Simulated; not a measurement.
This session for a table of trends of isostructural Ta, W, Au with the Python package of the program (0.2.0) holds a mistake.

The cells in order, each with its output:

```python
import dft as az
import numpy as np
```

```python
ECUT = 60
TOLERANCE = 1e-10
MAX_ITERATIONS = 90
KSPACING = 0.16
SMEARING = 'fermi_dirac'
WIDTH_EV = 0.05
```

```python
def run_phase(name, crystal):
    calc = (
        crystal.calculation()
        .functional(az.Functional.PBESOL)
        .basis(ECUT)
        .scf(tolerance=TOLERANCE, max_iterations=MAX_ITERATIONS)
        .kpoints(spacing=KSPACING)
        .occupations(SMEARING, width=WIDTH_EV)
        .stress()
        .band_table()
    )
    return calc.run(threads=1)
```

```python
def volume_per_atom(outcome):
    return abs(np.linalg.det(outcome.lattice.cell_ang)) / len(outcome.lattice.sites)
```

```python
def pressure_gpa(outcome):
    return float(np.trace(outcome.report['stress_gpa']) / 3)
```

```python
phases = {}
ta = (
    az.Lattice.bcc(3.30256)
    .space_group(229)
    .atom('Ta', [0.0, 0.0, 0.0])
    .primitive()
)
phases['Ta'] = ta
w = (
    az.Lattice.of([-1.58234, 1.58234, 1.58234], [1.58234, -1.58234, 1.58234], [1.58234, 1.58234, -1.58234])
    .atom('W', [0.0, 0.0, 0.0])
)
phases['W'] = w
au = (
    az.Lattice.bcc(3.31454)
    .space_group(229)
    .atom('Au', [0.0, 0.0, 0.0])
    .primitive()
)
phases['Au'] = au
```

```python
done = {}
for name, crystal in phases.items():
    try:
        done[name] = run_phase(name, crystal)
    except az.NonConvergedError as error:
        print(name, 'did not converge:', str(error)[:120])

rows = [(name, volume_per_atom(o), pressure_gpa(o)) for name, o in done.items()]
print('  compound  V (A^3/atom)     P (GPa)')
for row in rows:
    print(f'{str(row[0]):>10}  {row[1]:12.3f}  {row[2]:10.2f}')
```

    DeckWarning: basis.ecutwfc = 60 eV is below the records' recommended 420 eV, and the density's cutoff is lower with it unless basis.ecutrho_ratio is high enough to keep the records' density cutoff: compare with a run at a higher cutoff
    DeckWarning: basis.ecutrho_ratio 4 (ecutrho = 240 eV, dense FFT grid 8×8×8): the grid does not resolve the core-correction charge of Ta (measure 0.41 e/Å^2.5); warned from 0.08. The energy and each atom's force then go with where the atoms sit on the grid: on [...]
    DeckWarning: basis.ecutrho_ratio 4 (ecutrho = 240 eV, dense FFT grid 8×8×8): the grid does not resolve the core-correction charge of W (measure 0.66 e/Å^2.5); warned from 0.08. The energy and each atom's force then go with where the atoms sit on the grid: on [...]
    DeckWarning: basis.ecutrho_ratio 4 (ecutrho = 240 eV, dense FFT grid 8×8×8): the grid does not resolve the core-correction charge of Au (measure 0.69 e/Å^2.5); warned from 0.08. The energy and each atom's force then go with where the atoms sit on the grid: on [...]
      compound  V (A^3/atom)     P (GPa)
            Ta        18.010     -264.87
             W        15.847    -2427.31
            Au        18.207    -6012.12

The session ran to its end, but the result can't be trusted. Why?

The fault: the plane-wave cutoff is far below what the potentials need. The change:

```diff
--- before
+++ after
@@
 # %%
-ECUT = 60
+ECUT = 450
 TOLERANCE = 1e-10
```

Run as a notebook:

(earlier cells as before)

```python
ECUT = 450
TOLERANCE = 1e-10
MAX_ITERATIONS = 90
KSPACING = 0.16
SMEARING = 'fermi_dirac'
WIDTH_EV = 0.05
```

```python
def run_phase(name, crystal):
    calc = (
        crystal.calculation()
        .functional(az.Functional.PBESOL)
        .basis(ECUT)
        .scf(tolerance=TOLERANCE, max_iterations=MAX_ITERATIONS)
        .kpoints(spacing=KSPACING)
        .occupations(SMEARING, width=WIDTH_EV)
        .stress()
        .band_table()
    )
    return calc.run(threads=1)
```

```python
def volume_per_atom(outcome):
    return abs(np.linalg.det(outcome.lattice.cell_ang)) / len(outcome.lattice.sites)
```

```python
def pressure_gpa(outcome):
    return float(np.trace(outcome.report['stress_gpa']) / 3)
```

```python
phases = {}
ta = (
    az.Lattice.bcc(3.30256)
    .space_group(229)
    .atom('Ta', [0.0, 0.0, 0.0])
    .primitive()
)
phases['Ta'] = ta
w = (
    az.Lattice.of([-1.58234, 1.58234, 1.58234], [1.58234, -1.58234, 1.58234], [1.58234, 1.58234, -1.58234])
    .atom('W', [0.0, 0.0, 0.0])
)
phases['W'] = w
au = (
    az.Lattice.bcc(3.31454)
    .space_group(229)
    .atom('Au', [0.0, 0.0, 0.0])
    .primitive()
)
phases['Au'] = au
```

```python
done = {}
for name, crystal in phases.items():
    try:
        done[name] = run_phase(name, crystal)
    except az.NonConvergedError as error:
        print(name, 'did not converge:', str(error)[:120])

rows = [(name, volume_per_atom(o), pressure_gpa(o)) for name, o in done.items()]
print('  compound  V (A^3/atom)     P (GPa)')
for row in rows:
    print(f'{str(row[0]):>10}  {row[1]:12.3f}  {row[2]:10.2f}')
```

      compound  V (A^3/atom)     P (GPa)
            Ta        18.010       -3.89
             W        15.847       -3.14
            Au        18.207       -9.13

No spin polarisation was allowed. Pressure is positive in compression. Spin-orbit coupling, which matters for elements this heavy, is left out. The cells come from databases of deposited and of computed structures, and not all need be stable phases. Members taken from a database of computed cells needn't be known phases. Hardware and time: 9.3 s on 1 thread of Arm Neoverse V1, on a shared host, peak memory 0.38 GiB.
